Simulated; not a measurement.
Write the native input for the program that does the following.

```yaml
Task: single point
Functional: PBE
Potentials_or_basis: built-in PAW
Cutoff: "420 eV (not typed: the program's choice for these potentials)"
k_mesh: 9 × 9 × 9
Occupations: fermi-dirac, width 0.05 eV
Spin: no spin polarisation
```

The system is SnF4.

```
Sn F
1.0
    -2.02500    2.02500    3.96500
     2.02500   -2.02500    3.96500
     2.02500    2.02500   -3.96500
Sn F
1 4
Direct
  0.00503 0.00491 0.00804
  0.00158 0.50640 0.49956
  0.48152 0.99865 0.48432
  0.75914 0.75287 0.98756
  0.24165 0.24950 0.00974
```

The cell isn't the ideal one: atoms moved at random, drawn with an rms of 0.05 Å.

These files were run (other wordings do the same):

input.yaml

```yaml
crystal:
  lattice:
    - [-2.025, 2.025, 3.965]
    - [2.025, -2.025, 3.965]
    - [2.025, 2.025, -3.965]
  atoms:
    - { symbol: Sn, position: [0.005032, 0.00491, 0.008044] }
    - { symbol: F, position: [0.001581, 0.506405, 0.499556] }
    - { symbol: F, position: [0.481522, -0.001345, 0.484322] }
    - { symbol: F, position: [0.759137, 0.752867, -0.012445] }
    - { symbol: F, position: [0.241646, 0.2495, 0.009744] }
hamiltonian:
  xc: pbe
  pseudopotentials: { kind: paw }
kpoints:
  mp_grid: { grid: [9, 9, 9] }
scf:
  occupations: { method: fermi_dirac, width: 0.05 }
output:
  forces: true
  stress: true
  eigenvalues: true
```

Potentials or basis: built-in PAW.

Run with:

```bash
$ dft run input.yaml --threads 2 --pin off --max-ram 5120MiB --backend cpu --events-out ev --progress --plain --runs-dir out
```

It gave:

The pressure is 7.6 GPa. The largest force is 1.654 eV/Å and the band gap on the k mesh is 3.36 eV, indirect (least direct gap 3.58 eV).

Caveat: odd divisions of the mesh miss points on the zone boundary, where band edges often lie, so the gap on the mesh can be too wide; the pressure holds a Pulay correction of +0.8 GPa for the finite cutoff; spin-orbit coupling is left out, which moves the levels of the heavy elements.

Wall time 14 s on 2 threads of Intel(R) Xeon(R) 6975P-C (Granite Rapids), on a shared host, peak memory 0.84 GiB.
